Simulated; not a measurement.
# CuO under changes of volume

One of the cells (11.053 Å³/atom); the others are scaled copies at fixed shape and fractional positions:

```
Cu O
1.0
     1.99097   -2.15355    0.00000
     1.99097    2.15355    0.00000
     0.00000    0.00000    5.15593
Cu O
2 2
Direct
  0.50000 0.00000 0.00000
  0.00000 0.50000 0.50000
  0.50000 0.50000 0.25000
  0.50000 0.50000 0.75000
```

Measurements of this composition are mostly on another form, of space group No. 15.

```yaml
Program: an electronic-structure code
Functional: RPBE
Potentials_or_basis: built-in PAW
Cutoff: "420 eV (not typed: the program's choice for these potentials)"
k_mesh: 9 × 9 × 5
Occupations: fermi-dirac, width 0.05 eV
Spin: no spin polarisation
```

| volume (Å³/atom) | energy over the lowest point (meV/atom) | pressure (GPa) |
| --- | --- | --- |
| 10.390 | 59.43 | 18.3 |
| 10.611 | 37.30 | 13.9 |
| 10.832 | ? | ? |
| 11.053 | 9.51 | 6.5 |
| 11.274 | 2.72 | 3.4 |
| 11.496 | 0.00 | 0.6 |
| 11.717 | 0.97 | -1.9 |

Problem. What does the run at 10.832 Å³/atom give?

Solution. Energy over the lowest point 20.86 meV/atom; pressure 10.0 GPa.

Worked out: A Birch-Murnaghan fit of order 3 (a polynomial in V^(-2/3)) to the other rows has its minimum at 11.54 Å³/atom with B0 = V·E''(V) = 135 GPa and B' = 4.7 at fixed shape and positions, which overstates the stiffness. It gives 20.86 meV/atom at 10.832 Å³/atom, against the run's 20.86, and -dE/dV = 10.0 GPa, against 10.0.

Energies are extrapolated to zero smearing.

Caveats: the run has no spin polarisation; the PAW data sets come from PBE, with cores solved anew for the run's functional, which leaves a small shift of forces and pressure.

Time and hardware: 7 timed runs behind this (RPBE single point; inputs of 4 atoms) took 2 to 2.9 s of wall time each (median 2.8 s), on 2 threads of Arm Neoverse V2. Launch command: `dft run input.yaml --threads 2 --pin off --max-ram 5632MiB --backend cpu --events-out ev --progress --plain --runs-dir out`. The hosts were shared with other jobs. The program was a development build.
